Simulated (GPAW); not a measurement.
# HgSe (F-43m) in GPAW: further runs, part 2 of 2

GPAW 26.7.0. The steps go on from the part before.

### 4 Band structure, AM05, spin-orbit coupling, no magnetisation

run.py reads:

```python
import numpy as np
import spglib
from ase import Atoms
from ase.dft.bandgap import bandgap
from ase.io import read, write
from ase.units import GPa
from gpaw import GPAW, PW, setup_paths
from gpaw.spinorbit import soc_eigenstates

setup_paths.insert(0, '.')

atoms = read('HgSe.cif')
cell, positions, numbers = spglib.find_primitive(
    (atoms.cell[:], atoms.get_scaled_positions(), atoms.numbers), symprec=1e-4)
atoms = Atoms(numbers, cell=cell, scaled_positions=positions, pbc=True)

calc = GPAW(mode=PW(600),
            xc='AM05',
            kpts={'size': (6, 6, 6), 'gamma': True},
            occupations={'name': 'fermi-dirac', 'width': 0.05},
            nbands=18,
            convergence={'density': 1e-05, 'energy': 1e-05},
            maxiter=150,
            txt='gpaw.txt')
atoms.calc = calc
energy = atoms.get_potential_energy()
forces = atoms.get_forces()
stress = atoms.get_stress()
calc.write('gs.gpw')
write('result.traj', atoms)
print(f'Energy: {energy:.6f} eV')
print('Forces (eV/A):')
print(forces.round(4))
print('Stress (GPa):', (stress / GPa).round(3))
print('Fermi level:', round(calc.get_fermi_level(), 4), 'eV')
print(f'Gap: {bandgap(calc)[0]:.4f} eV, direct: {bandgap(calc, direct=True)[0]:.4f} eV')

path = atoms.cell.bandpath('GXWKGLUWLK,UX', npoints=60, eps=1e-4)
bs_calc = calc.fixed_density(kpts=path, symmetry='off', nbands=30,
                             convergence={'bands': 'CBM+6.0', 'eigenstates': 1e-6}, txt='bands.txt')
bs = bs_calc.band_structure()
bs.write('bs.json')
print(f'Gap on the path: {bandgap(bs_calc)[0]:.4f} eV')

soc = soc_eigenstates(bs_calc, theta=0, phi=0)
np.savetxt('soc_bands.dat', soc.eigenvalues(), fmt='%.4f')
mesh = soc_eigenstates('gs.gpw', theta=0, phi=0)
np.savetxt('soc_mesh.dat', mesh.eigenvalues(), fmt='%.4f')
print('Fermi level with spin-orbit coupling:', round(mesh.fermi_level, 4), 'eV')
```

HgSe.cif reads:

```cif
data_HgSe
_cell_length_a 6.07800000
_cell_length_b 6.07800000
_cell_length_c 6.07800000
_cell_angle_alpha 90.00000000
_cell_angle_beta 90.00000000
_cell_angle_gamma 90.00000000
_space_group_name_H-M_alt 'F-43m'
_space_group_name_Hall 'F -4 2 3'
_space_group_IT_number 216
loop_
_space_group_symop_operation_xyz
'x,y,z'
'y,-x,-z'
'-x,-y,z'
'-y,x,-z'
'x,-y,-z'
'y,x,z'
'-x,y,-z'
'-y,-x,z'
'z,x,y'
'-z,y,-x'
'z,-x,-y'
'-z,-y,x'
'-z,x,-y'
'z,y,x'
'-z,-x,y'
'z,-y,-x'
'y,z,x'
'-x,-z,y'
'-y,z,-x'
'x,-z,-y'
'-y,-z,x'
'x,z,y'
'y,-z,-x'
'-x,z,-y'
'x,y+1/2,z+1/2'
'y,-x+1/2,-z+1/2'
'-x,-y+1/2,z+1/2'
'-y,x+1/2,-z+1/2'
'x,-y+1/2,-z+1/2'
'y,x+1/2,z+1/2'
'-x,y+1/2,-z+1/2'
'-y,-x+1/2,z+1/2'
'z,x+1/2,y+1/2'
'-z,y+1/2,-x+1/2'
'z,-x+1/2,-y+1/2'
'-z,-y+1/2,x+1/2'
'-z,x+1/2,-y+1/2'
'z,y+1/2,x+1/2'
'-z,-x+1/2,y+1/2'
'z,-y+1/2,-x+1/2'
'y,z+1/2,x+1/2'
'-x,-z+1/2,y+1/2'
'-y,z+1/2,-x+1/2'
'x,-z+1/2,-y+1/2'
'-y,-z+1/2,x+1/2'
'x,z+1/2,y+1/2'
'y,-z+1/2,-x+1/2'
'-x,z+1/2,-y+1/2'
'x+1/2,y,z+1/2'
'y+1/2,-x,-z+1/2'
'-x+1/2,-y,z+1/2'
'-y+1/2,x,-z+1/2'
'x+1/2,-y,-z+1/2'
'y+1/2,x,z+1/2'
'-x+1/2,y,-z+1/2'
'-y+1/2,-x,z+1/2'
'z+1/2,x,y+1/2'
'-z+1/2,y,-x+1/2'
'z+1/2,-x,-y+1/2'
'-z+1/2,-y,x+1/2'
'-z+1/2,x,-y+1/2'
'z+1/2,y,x+1/2'
'-z+1/2,-x,y+1/2'
'z+1/2,-y,-x+1/2'
'y+1/2,z,x+1/2'
'-x+1/2,-z,y+1/2'
'-y+1/2,z,-x+1/2'
'x+1/2,-z,-y+1/2'
'-y+1/2,-z,x+1/2'
'x+1/2,z,y+1/2'
'y+1/2,-z,-x+1/2'
'-x+1/2,z,-y+1/2'
'x+1/2,y+1/2,z'
'y+1/2,-x+1/2,-z'
'-x+1/2,-y+1/2,z'
'-y+1/2,x+1/2,-z'
'x+1/2,-y+1/2,-z'
'y+1/2,x+1/2,z'
'-x+1/2,y+1/2,-z'
'-y+1/2,-x+1/2,z'
'z+1/2,x+1/2,y'
'-z+1/2,y+1/2,-x'
'z+1/2,-x+1/2,-y'
'-z+1/2,-y+1/2,x'
'-z+1/2,x+1/2,-y'
'z+1/2,y+1/2,x'
'-z+1/2,-x+1/2,y'
'z+1/2,-y+1/2,-x'
'y+1/2,z+1/2,x'
'-x+1/2,-z+1/2,y'
'-y+1/2,z+1/2,-x'
'x+1/2,-z+1/2,-y'
'-y+1/2,-z+1/2,x'
'x+1/2,z+1/2,y'
'y+1/2,-z+1/2,-x'
'-x+1/2,z+1/2,-y'
loop_
_atom_site_label
_atom_site_type_symbol
_atom_site_symmetry_multiplicity
_atom_site_Wyckoff_symbol
_atom_site_fract_x
_atom_site_fract_y
_atom_site_fract_z
_atom_site_occupancy
Hg1 Hg 4 a 0.0000000000 0.0000000000 0.0000000000 1
Se1 Se 4 c 0.2500000000 0.2500000000 0.2500000000 1
```

Potentials or basis: PAW data sets generated in the run's folder for this functional, pw.

The run is started by

```
$ gpaw-setup -f AM05 Hg Se
$ OMP_NUM_THREADS=1 python run.py
```

Results (log left out):

- Free energy: -5.0704 eV
- Pressure: 2.4 GPa
- Band gap along the path: none (metal or under the smearing width)

Levels at the corners of the path, in eV from the Fermi level:
```csv
point,band 21,band 22,band 23,band 24,band 25,band 26,band 27,band 28
Γ,-0.26,-0.25,-0.01,-0.01,-0.01,-0.01,4.38,4.38
X,-2.45,-2.45,-2.39,-2.39,2.75,2.75,2.93,2.93
W,-3.03,-2.69,-2.58,-2.43,3.48,3.68,4.98,5.10
K,-3.11,-2.88,-2.04,-1.94,2.84,2.92,4.40,4.40
Γ,-0.26,-0.25,-0.01,-0.01,-0.01,-0.01,4.38,4.38
L,-1.19,-1.19,-0.97,-0.97,1.06,1.06,5.81,5.81
U,-3.11,-2.88,-2.04,-1.94,2.84,2.92,4.40,4.40
W,-3.03,-2.69,-2.58,-2.43,3.48,3.68,4.98,5.10
L,-1.19,-1.19,-0.97,-0.97,1.06,1.06,5.81,5.81
K,-3.11,-2.88,-2.04,-1.94,2.84,2.92,4.40,4.40
U,-3.11,-2.88,-2.04,-1.94,2.84,2.92,4.40,4.40
X,-2.45,-2.45,-2.39,-2.39,2.75,2.75,2.93,2.93
```

Caveat: spin-orbit coupling was added after a scalar SCF, so levels and gaps hold it while energy, forces, pressure and moments don't; this program's spin-orbit splittings come out too wide for heavy elements.

### 5 Equation of state, PBE+D4

run.py reads:

```python
import spglib
from ase import Atoms
from ase.calculators.mixing import SumCalculator
from ase.eos import EquationOfState
from ase.io import Trajectory, read
from ase.units import GPa
from dftd4.ase import DFTD4
from gpaw import GPAW, PW

atoms = read('HgSe.cif')
cell, positions, numbers = spglib.find_primitive(
    (atoms.cell[:], atoms.get_scaled_positions(), atoms.numbers), symprec=1e-4)
atoms = Atoms(numbers, cell=cell, scaled_positions=positions, pbc=True)

traj = Trajectory('eos.traj', 'w')
volumes, energies = [], []
for x in [0.94, 0.96, 0.98, 1.0, 1.02, 1.04, 1.06]:
    a = atoms.copy()
    a.set_cell(atoms.cell * x**(1 / 3), scale_atoms=True)
    calc = GPAW(mode=PW(600),
                xc='PBE',
                kpts={'size': (6, 6, 6), 'gamma': True},
                occupations={'name': 'fermi-dirac', 'width': 0.05},
                nbands=18,
                convergence={'density': 1e-05, 'energy': 1e-05},
                maxiter=150,
                txt=f'eos-{x:.2f}.txt')
    a.calc = SumCalculator([calc, DFTD4(method='pbe')])
    energies.append(a.get_potential_energy())
    volumes.append(a.get_volume())
    p = -a.get_stress()[:3].mean() / GPa
    calc.write(f'eos-{x:.2f}.gpw')
    traj.write(a)
    print(f'{x:.2f} {volumes[-1]:10.4f} A^3 {energies[-1]:14.6f} eV {p:9.3f} GPa', flush=True)

v0, e0, B = EquationOfState(volumes, energies, eos='birchmurnaghan').fit()
print(f'V0 = {v0:.4f} A^3, E0 = {e0:.6f} eV, B0 = {B / GPa:.2f} GPa')
```

HgSe.cif is that of step 4.

Potentials or basis: GPAW PAW data sets (gpaw-data 1.2.1), pw.

The run is started by

```
$ OMP_NUM_THREADS=1 python run.py
```

Results (log left out):

```yaml
Equilibrium_volume: 29.61 Å³/atom
Bulk_modulus: 49 GPa
Pressure_derivative_of_the_bulk_modulus: 5.0
```

Energy against volume, from the lowest point:
| volume (Å³/atom) | energy (meV/atom) |
| --- | --- |
| 26.383 | 66.91 |
| 26.944 | 43.69 |
| 27.505 | 26.06 |
| 28.067 | 13.38 |
| 28.628 | 5.12 |
| 29.189 | 0.79 |
| 29.751 | 0.00 |

Spin-orbit coupling is left out, which matters for the levels of Hg.

### 6 Overview

| task | level | potentials or basis | spin | band path | band points | spin axis theta (degrees) | spin axis phi (degrees) | soc after scf | V0 of scaled cells (Å³/atom) | B0 (GPa) |
| --- | --- | --- | --- | --- | --- | --- | --- | --- | --- | --- |
| equation of state | PBEsol | PAW data sets generated in the run's folder for this functional, pw | off | - | - | - | - | - | 29.07 | 51 |
| equation of state | RPBE+D4 | the program's PAW data sets (release 1.2.1) made for this functional, pw | off | - | - | - | - | - | - | - |
| band structure | AM05 | PAW data sets generated in the run's folder for this functional, pw | SOC, no magnetisation | GXWKGLUWLK,UX | 60 | 0 | 0 | second variation | - | - |
| equation of state | PBE+D4 | GPAW PAW data sets (gpaw-data 1.2.1), pw | off | - | - | - | - | - | 29.61 | 49 |

Alike in all rows: cell as given; k mesh 6 × 6 × 6; cutoff (eV) 600; smearing fermi-dirac 0.05 eV.

Caveats: the minimum lies near or beyond the end of the volumes run (some runs); spin-orbit coupling was added after a scalar SCF, so levels and gaps hold it while energy, forces, pressure and moments don't (some runs); this program's spin-orbit splittings come out too wide for heavy elements (some runs).

Total energies depend on the potentials used, so only differences within one code and one set of settings carry meaning.

### 7 How close it comes

Step 2. Against the measured bulk modulus of HgSe, 51.6 GPa (quoted in “The pseudo-binary mercury chalcogenide alloy HgSe0.7S0.3 at high pressure: a mechanism of the zinc blende/cinnabar reconstructive phase transition”, 2002, arxiv:cond-mat/0209548), the calculated 51 GPa is off by -0.7 %. The fit is for a static lattice scaled at fixed shape and fixed fractional positions.

Step 5. A measured bulk modulus of HgSe is 51.6 GPa (quoted in “The pseudo-binary mercury chalcogenide alloy HgSe0.7S0.3 at high pressure: a mechanism of the zinc blende/cinnabar reconstructive phase transition”, 2002, arxiv:cond-mat/0209548); the calculated 49 GPa misses it by -5.9 %. The fit is for a static lattice scaled at fixed shape and fixed fractional positions.
